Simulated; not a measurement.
What moves the field gradients of SiO2?

Cell of run 1: a COD entry (perhaps calculated rather than measured), atoms as given.

Space group I2_12_12_1 (No. 24); a = 4.1154, b = 4.4201, c = 15.5724 Å.

| site | Wyckoff | site symmetry | x | y | z |
| --- | --- | --- | --- | --- | --- |
| Si1 | 4c | ..2 | 0.0000 | 0.2500 | 0.3113 |
| Si3 | 4c | ..2 | 0.5000 | 0.7500 | 0.0617 |
| O5 | 8d | 1 | 0.7382 | 0.5694 | 0.1271 |
| O9 | 4a | 2.. | 0.8224 | 0.0000 | 0.2500 |
| O11 | 4b | .2. | 0.7500 | 0.0531 | 0.5000 |

One atom of each set is listed; the run and its k-mesh use a cell of 12 atoms with edges of 8.35, 8.35, 8.35 Å.

Relaxed positions (PBE, cell held):

Si1 (0.0000, 0.2500, 0.3108)
Si3 (0.5000, 0.7500, 0.0627)
O5 (0.7397, 0.5659, 0.1282)
O9 (0.8224, 0.0000, 0.2500)
O11 (0.7500, 0.0563, 0.5000)

All runs are DFT with the program (plane waves and PAW, scalar-relativistic unless spin–orbit coupling is named, Γ-centred meshes, Fermi–Dirac smearing where given) in this cell.

Run 1: PBE, atoms as given; 420 eV, 7×7×7 k-points, smearing 0.02 eV.
Run 2: PBE, atoms relaxed; 420 eV, 7×7×7 k-points, smearing 0.02 eV.
Run 3: r2SCAN, at the relaxed atoms; 500 eV, 7×7×7 k-points, smearing 0.02 eV.

(1) What does each run give, and what moves the gradients most?

Answers

(1) 

```
run  Si1 V_zz (η)  Si3 V_zz (η)  O5 V_zz (η)  O9 V_zz (η)  O11 V_zz (η)
  1   1.25 (0.75)   4.63 (0.07)  8.89 (0.64)  8.83 (0.55)   9.02 (0.88)
  2   1.29 (0.50)   4.67 (0.05)  8.75 (0.69)  8.74 (0.54)   9.27 (0.83)
  3   1.27 (0.47)   4.59 (0.05)  8.74 (0.71)  8.70 (0.54)   9.29 (0.85)
```

V_zz in 10²¹ V/m². Against run 1, the gradient tensors on these sites move by at most 0.53 in run 2 (O11), 0.50 in run 3 (O11). Taken one at a time, the positions of the atoms (as given or relaxed) move the tensors on these sites by up to 0.53 (largest principal value of the change, on O11), the functional (r2SCAN with its higher cutoff) by 0.11 (O11).

In runs 1, 3 the atoms aren't at the calculated equilibrium (largest force 0.60, 0.50 eV/Å).

Time and hardware: 3 timed runs behind this (inputs of 12 atoms) took 21 to 40 s of wall time each, on one thread of AMD EPYC 9R45 (Zen 5). Launch command: `dft run input.yaml --threads 1 --pin off --max-ram 3072MiB --backend cpu --events-out ev --progress --plain --runs-dir out`. The hosts were shared, so the times are rough. The program was a development build.
